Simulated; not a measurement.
Input file:

```yaml
crystal:
  lattice:
    - [-1.8975, 1.8975, 4.374]
    - [1.8975, -1.8975, 4.374]
    - [1.8975, 1.8975, -4.374]
  atoms:
    - { symbol: Ti, position: [0.0, 0.0, 0.0] }
    - { symbol: Ga, position: [0.5, 0.5, 0.0] }
    - { symbol: Ga, position: [0.75, 0.25, 0.5] }
    - { symbol: Ga, position: [0.25, 0.75, 0.5] }
basis:
  ecutwfc: 420
kpoints:
  mp_grid: { grid: [16, 16, 16] }
hamiltonian:
  xc: pbe
scf:
  occupations: { method: gaussian, width: 0.1 }
output:
  forces: true
  stress: true
  eigenvalues: true
  populations: true
```

Launched with
```bash
dft run input.yaml --threads 1 --pin off --max-ram 2560MiB --backend cpu --events-out ev --progress --plain --runs-dir out
```

These are results of an electronic-structure code, DFT PBE, scalar-relativistic, plane waves, PAW, not measurements.

Part of what the program printed, abridged (iterations and final results):

```
SCF iter   1: F=—  HF=-13850.211222 eV  |F-HF|=—  |Δ(HF+E_count)|=         —  Δρ=2.54e-3  dr2=4.15e-3  ethr=1.77e-3  ⟨swp⟩=5.6  Hψ=44706  notcnv=0
SCF iter   2: F=—  HF=-13850.211062 eV  |F-HF|=—  |Δ(HF+E_count)|=   1.60e-4  Δρ=1.43e-3  dr2=1.33e-3  ethr=8.14e-6  ⟨swp⟩=1.3  Hψ=14209  notcnv=0
SCF iter   3: F=—  HF=-13850.211020 eV  |F-HF|=—  |Δ(HF+E_count)|=   4.17e-5  Δρ=2.74e-4  dr2=6.25e-5  ethr=2.62e-6  ⟨swp⟩=2.0  Hψ=11783  notcnv=0
SCF iter   4: F=—  HF=-13850.211020 eV  |F-HF|=—  |Δ(HF+E_count)|=   6.18e-7  Δρ=1.40e-4  dr2=9.27e-6  ethr=1.23e-7  ⟨swp⟩=2.0  Hψ=17922  notcnv=0
SCF iter   5: F=—  HF=-13850.211009 eV  |F-HF|=—  |Δ(HF+E_count)|=   1.07e-5  Δρ=4.47e-5  dr2=1.68e-6  ethr=1.82e-8  ⟨swp⟩=2.0  Hψ=17792  notcnv=0
SCF iter   6: F=-13850.211009 eV  HF=-13850.211009 eV  |F-HF|=1.67e-8  |Δ(HF+E_count)|=   2.14e-7  Δρ=1.01e-5  dr2=6.89e-8  ethr=1.96e-10  ⟨swp⟩=6.2  Hψ=51951  notcnv=0
SCF 1 converged in 6 iterations: F = -13850.211009 eV  dr2 = 6.89e-8
SCF converged after 6 iterations
Free energy (F): -13850.211009 eV
Harris-Foulkes:  -13850.211009 eV  (|F-HF|=1.67e-8)
Internal energy: -13850.203522 eV  (E = F + TS)
E sigma→0 (E₀):  -13850.207266 eV
Entropy (-TS):   -0.007487 eV (-1.872 meV/atom)
Fermi energy:    12.765854 eV
--- Per-component energies (eV) ---
  E_band       = -151.435991
  E_kinetic    = 622.323677
  E_local      = -5723.152274  (includes V_loc(G=0)·N_el)
  E_nonlocal   = 1278.522366
  E_hartree    = 2683.548914
  E_xc         = -307.821243
  E_vxc        = -299.965230  (∫ρ·V_xc dr)
  E_paw        = -7009.333708  (= ΣΔE_a)
  E_vpaw       = -1396.265656  (= ΣTr[D̂ρ^β])
  E_aug_tail   = -0.000235  (compensation charges beyond the density's cutoff)
  E_ewald      = -5394.291019
  E_smearing   = -0.007487  (= −TS)
--- Forces (eV/Å), atoms counted from 1 ---
  atom   1  Ti     0.00000000     0.00000000     0.00000000
  atom   2  Ga     0.00000000     0.00000000     0.00000000
  atom   3  Ga     0.00000000     0.00000000     0.00000000
  atom   4  Ga     0.00000000     0.00000000     0.00000000
--- Stress (GPa, compression-positive) ---
        0.862388       0.000000       0.000000
        0.000000       0.862388       0.000000
        0.000000       0.000000       1.748576
  P = ⅓ Tr σ = 1.1578 GPa (11.578 kbar)
--- Band table (eV; the first three rows and the last of 349) ---
  k-point 0: bands = ["-44.0042", "-20.3179", "-20.3179", "-20.2409", "-2.2637", "-2.1384", "-2.1017", "-1.9701", "-1.9701", "-1.9328", "-1.9328", "-1.8671", "-1.8629", "-1.8617", "-1.7381", "-1.7114", "-1.7114", "-1.6958", "-1.5432", "1.4898", "8.8328", "9.6372", "11.4995", "11.4995", "11.5954", "13.1849", "13.8473", "14.8557", "14.8557", "15.8185", "16.2196"]
  k-point 1: bands = ["-44.0040", "-20.3192", "-20.3189", "-20.2408", "-2.2526", "-2.1289", "-2.0938", "-1.9759", "-1.9636", "-1.9339", "-1.9332", "-1.8623", "-1.8595", "-1.8587", "-1.7448", "-1.7201", "-1.7097", "-1.7018", "-1.5578", "1.5742", "8.8912", "9.6311", "10.9527", "11.4759", "11.4771", "13.3752", "13.7708", "14.9153", "14.9532", "15.5674", "15.8865"]
  k-point 2: bands = ["-44.0037", "-20.3228", "-20.3216", "-20.2403", "-2.2246", "-2.1020", "-2.0696", "-1.9895", "-1.9460", "-1.9372", "-1.9347", "-1.8530", "-1.8497", "-1.8480", "-1.7607", "-1.7442", "-1.7187", "-1.7142", "-1.5928", "1.8270", "9.0482", "9.5988", "10.0883", "11.1802", "11.4190", "12.4999", "14.5955", "15.0115", "15.0456", "15.0650", "15.9305"]
  k-point 348: bands = ["-44.0041", "-20.3180", "-20.3180", "-20.2437", "-2.2512", "-2.2039", "-2.1203", "-2.1203", "-2.0355", "-1.9720", "-1.8737", "-1.8521", "-1.7738", "-1.7738", "-1.7112", "-1.7112", "-1.6994", "-1.6447", "-1.5432", "3.0132", "4.1989", "10.6818", "11.5911", "11.5911", "12.6599", "13.6597", "13.6597", "13.8661", "15.8117", "16.9828", "18.3500"]
--- Löwdin populations: 4 sites ---
  site symbol q [e]
     0     Ti     11.3269
     1     Ga     13.2158
     2     Ga     13.1820
     3     Ga     13.1820
  spilling = 0.001829 (of n_electrons = 51.000000)
```

The calculation finished and met its thresholds.

The run took 48 s on 1 thread of Arm Neoverse V1, with other jobs on the host, peak memory 0.71 GiB.